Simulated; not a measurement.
A plane-wave DFT run (scalar-relativistic PAW potentials unless the input names others): input and command.

```yaml
crystal:
  lattice:
    - [2.6738073748, 0.0, 0.0]
    - [-1.3369036874, 2.3155851114, 0.0]
    - [0.0, 0.0, 4.2267978006]
  atoms:
    - { symbol: Ru, position: [0.3333333333, 0.6666666667, 0.25] }
    - { symbol: Ru, position: [0.6666666667, 0.3333333333, 0.75] }
basis:
  ecutwfc: 500
kpoints:
  mp_grid: { grid: [18, 18, 10] }
hamiltonian:
  xc: scan0x
scf:
  occupations: { method: gaussian, width: 0.1 }
  max_iter: 100
output:
  forces: true
  eigenvalues: true
  stress: true
```

```bash
dft run input.yaml --threads 1 --pin off --max-ram 2560MiB --backend cpu --events-out ev --progress --plain --runs-dir out
```

**Question.** What is wrong with this input?

**Answer.** The program refuses it, because of an unknown functional (hamiltonian.xc: "r2scan" → "scan0x"). With the sound run's settings it is accepted.

Abridged log:
```
Error: YAML parse error: error: line 14 column 7: hamiltonian.xc: unknown variant `scan0x`, expected one of `lda`, `lda-pw`, `pw92`, `pbe`, `pbesol`, `rpbe`, `revpbe`, `blyp`, `pbe0`, `revpbe0`, `b3lyp`, `b3lyp5`, `hse06`, `wpbeh`, `hiss`, `lc_wpbe`, `cam_b3lyp`, `hf`, `r2scan`, `r2scanh`, `r2scan0`, `r2scan50`
  --> <input>:14:7
   |
12 |   mp_grid: { grid: [18, 18, 10] }
13 | hamiltonian:
14 |   xc: scan0x
   |       ^ hamiltonian.xc: unknown variant `scan0x`, expected one of `lda`, `lda-pw`, `pw92`, `pbe`, `pbesol`, `rpbe`, `revpbe`, `blyp`, `pbe0`, `revpbe0`, `b3lyp`, `b3lyp5`, `hse06`, `wpbeh`, `hiss`, `lc_wpbe`, `cam_b3lyp`, `hf`, `r2scan`, `r2scanh`, `r2scan0`, `r2scan50`
15 | scf:
16 |   occupations: { method: gaussian, width: 0.1 }
   |
```